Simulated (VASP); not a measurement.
## YAu under changes of volume

One of the cells (22.991 Å³/atom); the others are scaled copies at fixed shape and fractional positions:

```
Au Y
1.0
     3.58257    0.00000    0.00000
     0.00000    3.58257    0.00000
     0.00000    0.00000    3.58257
Au Y
1 1
Direct
  0.00000 0.00000 0.00000
  0.50000 0.50000 0.50000
```

| Quantity | Value |
| --- | --- |
| Program | VASP 6.6.1 |
| Functional | PBE |
| Potentials or basis | VASP PAW PBE potentials, release 64 (Au, Y_sv) |
| Cutoff | 520 eV |
| k mesh | 8 × 8 × 8 |
| Occupations | fermi-dirac, width 0.05 eV |
| Spin | no spin polarisation |

```csv
volume (Å³/atom),energy over the lowest point (meV/atom),pressure (GPa)
21.188,63.07,10.2
21.638,38.00,7.6
22.089,?,?
22.991,1.42,1.3
23.442,0.00,-0.4
23.892,3.08,-1.9
```

**Question.** What does the run at 22.089 Å³/atom give?

**Answer.** Energy over the lowest point 19.82 meV/atom; pressure 5.3 GPa.

Worked out: A Birch-Murnaghan fit of order 3 (a polynomial in V^(-2/3)) to the other rows has its minimum at 23.35 Å³/atom with B0 = V·E''(V) = 84 GPa and B' = 4.6. It gives 19.81 meV/atom at 22.089 Å³/atom, against the run's 19.82, and -dE/dV = 5.3 GPa, against 5.3.

Energies are extrapolated to zero smearing.

Timing: 6 timed runs behind this (PBE equation of state; inputs of 2 atoms) needed 16 to 18 s of wall time each (median 16 s), on one MPI rank of AMD EPYC 9R45 (Zen 5). Launch command: `mpirun -np 1 vasp_std > vasp.out`. The hosts were shared with other jobs, which can slow a run.
